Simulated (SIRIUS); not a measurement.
**SiRu: equation of state with PBE**

The system is SiRu.

```
CELL_PARAMETERS angstrom
2.91612 0.00000 0.00000
0.00000 2.91612 0.00000
0.00000 0.00000 2.91612
ATOMIC_POSITIONS crystal
Ru 0.00000 0.00000 0.00000
Si 0.50000 0.50000 0.50000
```

The cell comes from a database or a generator and needn't be the stable form of this composition.

```json
{
 "Program": "SIRIUS 7.12.0",
 "Task": "equation of state",
 "Functional": "PBE",
 "Potentials or basis": "all-electron FP-LAPW",
 "Cutoff": "180 eV",
 "Basis": "apw+lo standard",
 "k mesh": "9 × 9 × 9",
 "Occupations": "fermi-dirac, width 0.05 eV",
 "Spin": "no spin polarisation",
 "Muffin tin radii": "Ru 2.42, Si 2.18 bohr",
 "Basis cutoff (gk_cutoff)": "3.64 1/bohr",
 "Cutoff of density and potential (pw_cutoff)": "20 1/bohr",
 "lmax of the basis": "10",
 "lmax of density and potential": "8",
 "Valence relativity": "iora",
 "Core states": "Ru 1s2s2p3s3p3d, Si 1s",
 "Local orbitals (radial functions)": "Ru 13, Si 12",
 "Smallest sphere radius times basis cutoff": "7.94"
}
```

| Quantity | Value |
| --- | --- |
| Equilibrium volume | 12.66 Å³/atom |
| Bulk modulus | 256 GPa |
| Pressure derivative of the bulk modulus | 4.9 |

Energy against volume, from the lowest point:
| volume (Å³/atom) | energy (meV/atom) |
| --- | --- |
| 11.655 | 74.46 |
| 11.903 | 40.48 |
| 12.151 | 17.40 |
| 12.399 | 4.24 |
| 12.647 | 0.00 |
| 12.895 | 3.38 |
| 13.143 | 13.81 |

All runs of the series together: 4.2 min on 1 thread of Arm Neoverse V2, with other jobs on the host.
